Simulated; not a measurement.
Property card for KMnF3

These are results of DFT PBE+U, scalar-relativistic, plane waves, PAW, not measurements.

Settings: cutoff 420 eV, Γ-centred mesh 6×6×6 on the computed 5-atom cell, Gaussian smearing of 0.02 eV; U_eff Mn 3.90 eV on the d shells (Löwdin-orthogonalised atomic orbitals); collinear spin from starting moments 0 4.69 0 0 0 μB.

The structure is relaxed at this level of theory with its symmetry kept.

```yaml
crystal:
  lattice:
    - [4.27698, 0.00000, 0.00000]
    - [0.00000, 4.27698, 0.00000]
    - [0.00000, 0.00000, 4.27698]
  atoms:
    - { symbol: K, position: [0.50000, 0.50000, 0.50000] }
    - { symbol: Mn, position: [0.00000, 0.00000, 0.00000] }
    - { symbol: F, position: [0.50000, 0.00000, 0.00000] }
    - { symbol: F, position: [0.00000, 0.50000, 0.00000] }
    - { symbol: F, position: [0.00000, 0.00000, 0.50000] }
```

```json
{
  "Space group": "Pm-3m (No. 221)",
  "Volume per atom": "15.65 Å³",
  "Kohn–Sham band gap": "2.70 eV, indirect from (-0.026, -0.500, -0.500) to Γ",
  "Löwdin character of the top 1 eV of the valence band": "Mn 3d 54 %, F 2p 44 %",
  "Löwdin character of the lowest 1 eV of the conduction band": "K 4s 50 %, Mn 4s 26 %, F 2s 17 %",
  "Electron masses at the edge by Cartesian direction of the standard setting (m_e; degenerate bands sorted by energy; no spin-orbit coupling)": "x: 0.50; y: 0.50; z: 0.50",
  "Hole masses at the edge by Cartesian direction of the standard setting (m_e; degenerate bands sorted by energy; no spin-orbit coupling)": "x: over 30; y: 0.72; z: 0.72",
  "Bulk modulus": "60 GPa",
  "Its pressure derivative": "4.6",
  "Bader charges (e)": "K (1 in the cell) 0.89, Mn (1 in the cell) 1.62, F (3 in the cell) -0.84",
  "Total moment": "5.00 μB per cell",
  "Site moments (μB; atoms counted from 1 over the whole cell)": "Mn (atom 2) 4.27, F (atom 3) 0.05, F (atom 4) 0.05, F (atom 5) 0.05"
}
```

The state reached may not be the lowest one.

Only this magnetic start was tried.

Symmetry holds off the tilts and polar distortions that many cubic perovskites undergo.

Run times: 11 of the runs behind this (inputs of 5 atoms) took 11 to 56 s of wall time each (median 14 s), on one thread (processor not recorded). Among them: PBE+U single point (7 runs), 12 to 15 s each; PBE+U cell relaxation, 56 s. This isn't a like-for-like benchmark. The program was a development build.
